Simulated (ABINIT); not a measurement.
# TiAs (P6_3/mmc) in ABINIT: further runs

Runs on TiAs. Level: LDA. Tasks: relaxation of cell and atoms, single point.

All numbers are computed with ABINIT 10.8.3 (patched build); they aren't measurements. Logs are shortened: lines on timing, memory, paths and dates and some standing lists are left out, and cuts for length are marked. The log counts tension as positive stress, the text compression.

## 1. Starting point

It takes space group P6_3/mmc (No. 194, hexagonal). The conventional cell has a = 3.680 Å, b = 3.680 Å, c = 6.024 Å, α = 90.00°, β = 90.00°, γ = 120.00°. Around As (site symmetry -6m2) lie 6 Ti at 2.60 Å. Ti (site symmetry -3m) has 6 As at 2.60 Å as nearest neighbours.

The cell is a database's computed one.

## 2. Relaxation of cell and atoms, LDA

Input file run.abi:

```
# Pseudopotentials
pp_dirpath "./"
pseudos "As.upf, Ti.upf"

# Structure
acell 3*1.0 Angstrom
rprim
     3.6801875022     0.0000000000     0.0000000000
    -1.8400937511     3.1871358676     0.0000000000
     0.0000000000     0.0000000000     6.0236670400
ntypat 2
znucl 33 22
natom 4
typat 1 1 2 2
chkprim 0
chksymtnons 0
tolsym 1.0e-6
xred
            1/3            2/3            1/4
            2/3            1/3            3/4
            0.0            0.0            0.0
            0.0            0.0            1/2

# Plane-wave basis
ecut 42.0
ecutsm 0.5

# k points
kptopt 1
ngkpt 6 6 4
nshiftk 1
shiftk 0.0 0.0 0.0

# Exchange and correlation
ixc 7

# Bands and occupations
nband 33
occopt 3
tsmear 0.05 eV

# SCF cycle
nstep 80
tolvrs 1.0e-12

# Output
iomode 3
prteig 0
prtebands 0
prtwf 0
prtden 0

# Relaxation
ionmov 2
optcell 2
ntime 50
tolmxf 2.0e-5
dilatmx 1.08
```

Potentials or basis: PseudoDojo NC SR LDA v0.4.1 standard.

Run with:

```
> mpirun --bind-to none -np 4 abinit run.abi > log 2>&1
```

run.abo:

```text
.Version 10.8.3 of ABINIT
 Symmetries : space group P6_3/m m c (#194); Bravais hP (primitive hexag.)
================================================================================
 Values of the parameters that define the memory need of the present run
     intxc =       0    ionmov =       2      iscf =       7    lmnmax =       6
     lnmax =       6     mgfft =      72  mpssoang =       3    mqgrid =    3587
     natom =       4  nloc_mem =       1    nspden =       1   nspinor =       1
    nsppol =       1      nsym =      24    n1xccc =    2501    ntypat =       2
    occopt =       3   xclevel =       1
       mpw =        7836          nfft =      145800          nkpt =          21
================================================================================
================================================================================

--------------------------------------------------------------------------------
------------- Echo of variables that govern the present computation ------------
--------------------------------------------------------------------------------
 -outvars: echo values of preprocessed input variables --------
            acell      1.8897261259E+00  1.8897261259E+00  1.8897261259E+00 Bohr
              amu      7.49215900E+01  4.78800000E+01
          chkprim           0
      chksymtnons           0
          dilatmx      1.08000000E+00
             ecut      4.20000000E+01 Hartree
           ecutsm      5.00000000E-01 Hartree
           ionmov           2
              ixc           7
         kptrlatt        6    0    0      0    6    0      0    0    4
          kptrlen      4.17272788E+01
            natom           4
            nband          33
            ngfft          45      45      72
             nkpt          21
            nstep          80
             nsym          24
            ntime          50
           ntypat           2
           occopt           3
          optcell           2
           prtden           0
        prtebands           0
           prteig           0
            prtwf           0
            rprim      3.6801875022E+00  0.0000000000E+00  0.0000000000E+00
                      -1.8400937511E+00  3.1871358676E+00  0.0000000000E+00
                       0.0000000000E+00  0.0000000000E+00  6.0236670400E+00
          spgroup         194
           tolmxf      2.00000000E-05
           tolsym      1.00000000E-06
           tolvrs      1.00000000E-12
           tsmear      1.83746611E-03 Hartree
            typat      1  1  2  2
           xangst     -1.1572066712E-16  2.1247572451E+00  1.5059167600E+00
                       1.8400937511E+00  1.0623786225E+00  4.5177502800E+00
                       0.0000000000E+00  0.0000000000E+00  0.0000000000E+00
                       0.0000000000E+00  0.0000000000E+00  3.0118335200E+00
            xcart     -2.1868036797E-16  4.0152092772E+00  2.8457702448E+00
                       3.4772732356E+00  2.0076046386E+00  8.5373107344E+00
                       0.0000000000E+00  0.0000000000E+00  0.0000000000E+00
                       0.0000000000E+00  0.0000000000E+00  5.6915404896E+00
             xred      3.3333333333E-01  6.6666666667E-01  2.5000000000E-01
                       6.6666666667E-01  3.3333333333E-01  7.5000000000E-01
                       0.0000000000E+00  0.0000000000E+00  0.0000000000E+00
                       0.0000000000E+00  0.0000000000E+00  5.0000000000E-01
            znucl       33.00000   22.00000

================================================================================

 chkinp: Checking input parameters for consistency.

================================================================================
== DATASET  1 ==================================================================

--- !DatasetInfo
iteration_state: {dtset: 1, }
dimensions: {natom: 4, nkpt: 21, mband: 33, nsppol: 1, nspinor: 1, nspden: 1, mpw: 7836, }
cutoff_energies: {ecut:  42.0, pawecutdg:  -1.0, }
electrons: {nelect:   5.40000000E+01, charge:   0.00000000E+00, occopt:   3.00000000E+00, tsmear:   1.83746611E-03, }
meta: {optdriver: 0, ionmov: 2, optcell: 2, iscf: 7, paral_kgb: 0, }
...

 Exchange-correlation functional for the present dataset will be:
  LDA: Perdew-Wang 92 LSD fit to Ceperley-Alder data - ixc=7
  J.P.Perdew and Y.Wang, PRB 45, 13244 (1992)

 Real(R)+Recip(G) space primitive vectors, cartesian coordinates (Bohr,Bohr^-1):
 R(1)=  6.9545465  0.0000000  0.0000000  G(1)=  0.1437908  0.0830177  0.0000000
 R(2)= -3.4772732  6.0228139  0.0000000  G(2)=  0.0000000  0.1660353  0.0000000
 R(3)=  0.0000000  0.0000000 11.3830810  G(3)=  0.0000000  0.0000000  0.0878497
 Unit cell volume ucvol=  4.7679104E+02 bohr^3
 Angles (23,13,12)=  9.00000000E+01  9.00000000E+01  1.20000000E+02 degrees

 getcut: wavevector=  0.0000  0.0000  0.0000  ngfft=  45  45  72
         ecut(hartree)=     48.989   => boxcut(ratio)=   2.00752

--- Pseudopotential description ------------------------------------------------
- pspini: atom type   1  psp file is ./As.upf
  33.00000  15.00000  180309                  znucl, zion, pspdat
12 -1012 2 -1 1326                            pspcod,pspxc,lmax,lloc,mmax
     nproj     2     2     2

- pspini: atom type   2  psp file is ./Ti.upf
  22.00000  12.00000  180309                  znucl, zion, pspdat
12 -1012 2 -1 1568                            pspcod,pspxc,lmax,lloc,mmax
     nproj     2     2     2

   4.63255243E+03                                ecore*ucvol(ha*bohr**3)
--------------------------------------------------------------------------------

================================================================================

=== [ionmov= 2] Broyden-Fletcher-Goldfarb-Shanno method (forces)
================================================================================

--- Iteration: ( 1/50) Internal Cycle: (1/1)
--------------------------------------------------------------------------------

---SELF-CONSISTENT-FIELD CONVERGENCE--------------------------------------------
[... 1058 lines left out ...]
 Difference of energy with previous step (new-old):
           Absolute (Ha)=-7.28943E-09
           Relative     =-2.20366E-11

 At Broyd/MD step   9, gradients are converged :
  max grad (force/stress) = 2.4065E-06 < tolmxf= 2.0000E-05 ha/bohr (free atoms)

================================================================================

 ----iterations are completed or convergence reached----

 Mean square residual over all n,k,spin=   65.081E-10; max=  29.940E-07
 reduced coordinates (array xred) for    4 atoms
       0.333333333333      0.666666666667      0.250000000000
       0.666666666667      0.333333333333      0.750000000000
       0.000000000000      0.000000000000     -0.000000000000
       0.000000000000      0.000000000000      0.500000000000
 rms dE/dt=  1.7810E-28; max dE/dt=  4.0390E-28; dE/dt below (all hartree)
    1       0.000000000000      0.000000000000      0.000000000000
    2      -0.000000000000     -0.000000000000      0.000000000000
    3       0.000000000000      0.000000000000      0.000000000000
    4       0.000000000000      0.000000000000      0.000000000000

 cartesian coordinates (angstrom) at end:
    1     -0.00000000000000     2.06577561495274     1.50161033056880
    2      1.78901416106480     1.03288780747637     4.50483099170641
    3     -0.00000000000000     0.00000000000000    -0.00000000000000
    4     -0.00000000000000     0.00000000000000     3.00322066113760

 cartesian forces (hartree/bohr) at end:
    1     -0.00000000000000    -0.00000000000000    -0.00000000000000
    2      0.00000000000000     0.00000000000000    -0.00000000000000
    3      0.00000000000000     0.00000000000000    -0.00000000000000
    4      0.00000000000000     0.00000000000000    -0.00000000000000
 frms,max,avg= 3.6805083E-29 7.7597842E-29   0.000E+00  0.000E+00  0.000E+00 h/b

 cartesian forces (eV/Angstrom) at end:
    1     -0.00000000000000    -0.00000000000000    -0.00000000000000
    2      0.00000000000000     0.00000000000000    -0.00000000000000
    3      0.00000000000000     0.00000000000000    -0.00000000000000
    4      0.00000000000000     0.00000000000000    -0.00000000000000
 frms,max,avg= 1.8925935E-27 3.9902415E-27   0.000E+00  0.000E+00  0.000E+00 e/A
 length scales=  6.761493599566  6.761493599574 11.350529090436 bohr
              =  3.578028322130  3.578028322134  6.006441322275 angstroms
 Fermi (or HOMO) energy (hartree) =   0.32713   Average Vxc (hartree)=  -0.44953
 Eigenvalues (hartree) for nkpt=  21  k points:
 kpt#   1, nband= 33, wtk=  0.00694, kpt=  0.0000  0.0000  0.0000 (reduced coord)
  -1.75144   -1.75028   -0.97581   -0.97581   -0.97551   -0.97551   -0.97480   -0.97480
  -0.97479   -0.97477   -0.97438   -0.97438   -0.89303   -0.89213   -0.89213   -0.89089
  -0.89089   -0.88177   -0.15190   -0.07156    0.10095    0.22417    0.22417    0.27620
   0.32285    0.32285    0.32694    0.32694    0.35740    0.37000    0.37000    0.38714
   0.38714
      occupation numbers for kpt#   1
   2.00000    2.00000    2.00000    2.00000    2.00000    2.00000    2.00000    2.00000
   2.00000    2.00000    2.00000    2.00000    2.00000    2.00000    2.00000    2.00000
   2.00000    2.00000    2.00000    2.00000    2.00000    2.00000    2.00000    2.00000
   1.82238    1.82238    1.05220    1.05220    0.00000    0.00000    0.00000    0.00000
   0.00000
 prteigrs : prtvol=0 or 1, do not print more k-points.

--- !EnergyTerms
iteration_state     : {dtset: 1, itime: 9, icycle: 1, }
comment             : Components of total free energy in Hartree
kinetic             :  1.99382073520231E+02
hartree             :  7.88414214318634E+01
xc                  : -6.42184685324505E+01
Ewald energy        : -2.15198120798975E+02
psp_core            :  1.03083302426349E+01
local_psp           : -2.38850704125844E+02
non_local_psp       : -1.01051594534073E+02
internal            : -3.30787062796613E+02
'-kT*entropy'       : -8.78727269962495E-04
total_energy        : -3.30787941523883E+02
total_energy_eV     : -9.00119844231937E+03
band_energy         : -3.44214760900215E+01
...

 Cartesian components of stress tensor (hartree/bohr^3)
  sigma(1 1)= -2.88540168E-09  sigma(3 2)=  0.00000000E+00
  sigma(2 2)= -2.88547078E-09  sigma(3 1)=  0.00000000E+00
  sigma(3 3)=  2.40649682E-08  sigma(2 1)=  0.00000000E+00

-Cartesian components of stress tensor (GPa)         [Pressure= -1.7941E-04 GPa]
- sigma(1 1)= -8.48914482E-05  sigma(3 2)=  0.00000000E+00
- sigma(2 2)= -8.48934813E-05  sigma(3 1)=  0.00000000E+00
- sigma(3 3)=  7.08015808E-04  sigma(2 1)=  0.00000000E+00

== END DATASET(S) ==============================================================
================================================================================

 -outvars: echo values of variables after computation  --------
            acell      6.7614935996E+00  6.7614935996E+00  1.1350529090E+01 Bohr
           etotal     -3.3078794152E+02
            fcart     -5.4756942787E-29 -7.7597842069E-29 -0.0000000000E+00
                       4.4801135007E-29  7.1849853768E-29 -0.0000000000E+00
                       4.9779038897E-30  2.8739941507E-30 -0.0000000000E+00
                       4.9779038897E-30  2.8739941507E-30 -0.0000000000E+00
            rprim      1.0000000000E+00  0.0000000000E+00  0.0000000000E+00
                      -5.0000000000E-01  8.6602540378E-01  0.0000000000E+00
                       0.0000000000E+00  0.0000000000E+00  1.0000000000E+00
           strten     -2.8854016780E-09 -2.8854707790E-09  2.4064968185E-08
                       0.0000000000E+00  0.0000000000E+00  0.0000000000E+00
           xangst     -1.0815936887E-16  2.0657756150E+00  1.5016103306E+00
                       1.7890141611E+00  1.0328878075E+00  4.5048309917E+00
                      -4.6894966689E-30  4.1746183857E-29 -9.2239097865E-32
                      -4.6894966689E-30  4.1746183857E-29  3.0032206611E+00
             xred      3.3333333333E-01  6.6666666667E-01  2.5000000000E-01
                       6.6666666667E-01  3.3333333333E-01  7.5000000000E-01
                       5.4255226821E-30  1.3472319567E-29 -1.5356696739E-32
                       5.4255226821E-30  1.3472319567E-29  5.0000000000E-01
 Calculation completed.
```

It took 14 min on 4 MPI ranks of Arm Neoverse V1, shared host; peak memory 0.44 GiB.

What came out:

| Quantity | Value |
| --- | --- |
| Free energy | -9001.1984 eV |
| Relaxed volume | 16.65 Å³/atom |
| Relaxed cell | a = 3.578 Å, b = 3.578 Å, c = 6.006 Å, α = 90.00°, β = 90.00°, γ = 120.00° |
| Space group after relaxing (to 0.05 Å) | P6_3/mmc (No. 194) |
| Energy gained by relaxing | 23.8 meV/atom |
| Ionic steps | 9 |
| Pressure after relaxing | 0.0 GPa |
| Band gap on the k mesh | none (metal or under the smearing width) |

Step by step:
```csv
step,energy change (eV),largest force (eV/Å),pressure (GPa),volume (Å³)
1,0.0000,0.0000,-6.86,70.65
2,-0.0528,0.0000,-4.49,69.18
3,-0.0894,0.0000,0.46,66.54
4,-0.0906,0.0000,0.11,66.69
5,-0.0937,0.0000,-0.42,66.88
6,-0.0949,0.0000,-0.33,66.77
7,-0.0951,0.0000,-0.08,66.63
8,-0.0952,0.0000,-0.01,66.60
9,-0.0952,0.0000,0.00,66.59
```

Final structure:
```
As Ti
1.0
     3.57803    0.00000    0.00000
    -1.78901    3.09866    0.00000
     0.00000    0.00000    6.00644
As Ti
2 2
Cartesian
  0.0000 2.0658 1.5016
  1.7890 1.0329 4.5048
  0.0000 0.0000 0.0000
  0.0000 0.0000 3.0032
```

[end of part 1 of 2]
